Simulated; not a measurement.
## Response properties of BaO (P6_3/mmc)

The conventional cell has a = 3.746 Å, b = 3.746 Å, c = 6.538 Å, α = 90.00°, β = 90.00°, γ = 120.00°. Ba (atom 1) is surrounded by 6 O at 2.71 Å. O (atom 3) has 6 Ba at 2.71 Å as nearest neighbours.

The structure is one entry of a database and needn't be the stable phase. The program runs use the cell relaxed by PAW under their functional.

Question: How stiff is it? (PBEsol, all-electron LAPW, scalar-relativistic; a = 3.746, c = 6.538 Å; k mesh 6×6×4, strains of ±0.005, fixed occupations, basis error target 1 meV/atom)

Answer: Elastic moduli (Hill averages, relaxed ions; θ_D from sound speeds over directions): B = 76.1 GPa, G = 30.0 GPa, C11 = 115 GPa, C33 = 172 GPa, C44 = 25.1 GPa, ν = 0.326, θ_D = 261 K.

Question: How does it vibrate? (PBEsol, all-electron LAPW, scalar-relativistic; a = 3.746, c = 6.538 Å; k mesh 6×6×4, fixed occupations, basis error target 1 meV/atom; q mesh 1×1×1)

Answer: Harmonic phonons by finite displacements (no LO-TO term; negative means unstable): highest mode = 427 cm⁻¹, lowest optical at Γ = 80.9 cm⁻¹.

Question: How does it screen a field? (PBEsol, PAW on the program's default frozen-core files (fitted under PBE), scalar-relativistic; a = 3.746, c = 6.538 Å; k mesh 6×6×4, fixed occupations, cutoff 420 eV)

Answer: Dielectric response and Born charges by linear response (direction means): ε∞ = 4.66, largest |Z*| = 2.63 e, ε₀ = 26.6.

Keep in mind: zone-boundary modes aren't tested (phonons, field response); frozen-core PAW files fitted under PBE, their cores solved anew for the functional of the run (field response); semilocal gaps are low, so ε∞ comes out large.

Wall times, where recorded: PBEsol phonon run (2 runs), 1.8 to 2.9 min each on one thread of Arm Neoverse V1; PBEsol elastic-constant run (4 atoms), 3.5 min on 2 threads of Intel Xeon Platinum 8259CL (Skylake/Cascade Lake). Launch command of the longest: `dft run input.yaml --threads 2 --pin off --max-ram 5120MiB --backend cpu --events-out ev --progress --plain --runs-dir out`. Each time covers all that its run computed. The hosts were shared, and the program was a development build.
